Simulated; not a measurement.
**All-electron card of LiPt**

```
Li Pt
1.0
     2.72800    0.00000    0.00000
    -1.36400    2.36252    0.00000
     0.00000    0.00000    4.22600
Li Pt
1 1
Direct
  0.00000 0.00000 0.50000
  0.66667 0.33333 0.00000
```

Atom numbers follow the list: Li1, Pt2.

The cell is COD entry 1523302, as deposited and not checked against the literature; nothing was relaxed.

Spin polarisation is left out, and whether a magnetic state lies lower isn't shown here.

No spin–orbit coupling, which matters for the heavy atoms here.

Levels of theory: DFT, PBE, all-electron LAPW, scalar-relativistic; DFT, PBE, PAW with the program's default frozen-core files, scalar-relativistic.

For LAPW: a Γ-centred 17×17×10 k mesh, Fermi–Dirac smearing of 0.03 eV, basis error target 0.5 meV/atom, no spin polarisation. PAW takes a cutoff of 420 eV at this cell. The runs share mesh, smearing and spin set-up. Values come from LAPW unless marked.

```yaml
Pressure_at_this_cell: 33.9 kbar
Band_gap: "none: with an odd electron count and no spin polarisation the bands can't all be full, a metal in this set-up (spin order or a larger cell could open a gap)"
Stress_xx_yy_zz_compression_positive: 4.28, 4.28, 1.62 GPa
Density_of_states_at_the_Fermi_level_0.2_eV_bin: 0.60 states/eV per cell
Löwdin_charges_with_0.20_e_of_the_cell_spilling_out_of_the_atomic_basis_so_their_sizes_and_signs_hang_on_that_basis: Li1 0.41, Pt2 -0.22 e
Bader_charges_from_the_PAW_run: Li1 +0.84, Pt2 -0.84 e
Volume_per_atom: 91.9 bohr³
```

Time and hardware: of two timed runs behind this (inputs of 2 atoms), the shorter took 39 s of wall time and the longer 2.6 min, on one thread of Arm Neoverse N1. Launch command: `dft run input.yaml --threads 1 --pin off --max-ram 2048MiB --backend cpu --events-out ev --progress --plain --runs-dir out`. The hosts were shared with other jobs. The program was a development build.
